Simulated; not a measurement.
Cu2Sb (Cuprostibite) under changes of volume

One of the cells (16.283 Å³/atom); the others are scaled copies at fixed shape and fractional positions:

```
CELL_PARAMETERS angstrom
4.00060 0.00000 0.00000
0.00000 4.00060 0.00000
0.00000 0.00000 6.10430
ATOMIC_POSITIONS crystal
Sb 0.00000 0.50000 0.30000
Sb 0.50000 0.00000 0.70000
Cu 0.00000 0.50000 0.73000
Cu 0.50000 0.00000 0.27000
Cu 0.50000 0.50000 0.00000
Cu 0.00000 0.00000 0.00000
```

* Program: an electronic-structure code
* Functional: PBE
* Potentials or basis: built-in PAW
* Cutoff: 420 eV (not typed: the program's choice for these potentials)
* k mesh: 7 × 7 × 5
* Occupations: fermi-dirac, width 0.05 eV
* Spin: no spin polarisation

```csv
volume (Å³/atom),energy over the lowest point (meV/atom),pressure (GPa),largest force (eV/Å)
15.306,?,?,?
15.632,21.73,7.2,0.182
15.957,9.71,4.7,0.104
16.283,2.65,2.4,0.125
16.609,0.00,0.3,0.151
16.934,1.29,-1.5,0.173
17.260,6.08,-3.1,0.194
```

Q: What does the run at 15.306 Å³/atom give?

A: Energy over the lowest point 39.32 meV/atom; pressure 10.1 GPa; largest force 0.268 eV/Å.

Worked out: A Birch-Murnaghan fit of order 3 (a polynomial in V^(-2/3)) to the other rows has its minimum at 16.66 Å³/atom with B0 = V·E''(V) = 97 GPa and B' = 5.0 at fixed shape and positions, which overstates the stiffness. It gives 39.38 meV/atom at 15.306 Å³/atom, against the run's 39.32, and -dE/dV = 10.2 GPa, against 10.1.

Energies are extrapolated to zero smearing.

Timing: 7 timed runs behind this (PBE single point; inputs of 6 atoms) took 3.5 to 6.1 s of wall time each (median 5.7 s), on 2 threads of Intel Xeon at 2.8 GHz (Skylake/Cascade Lake). Launch command: `dft run input.yaml --threads 2 --pin off --max-ram 5120MiB --backend cpu --events-out ev --progress --plain --runs-dir out`. The hosts were shared, and the program was a development build.
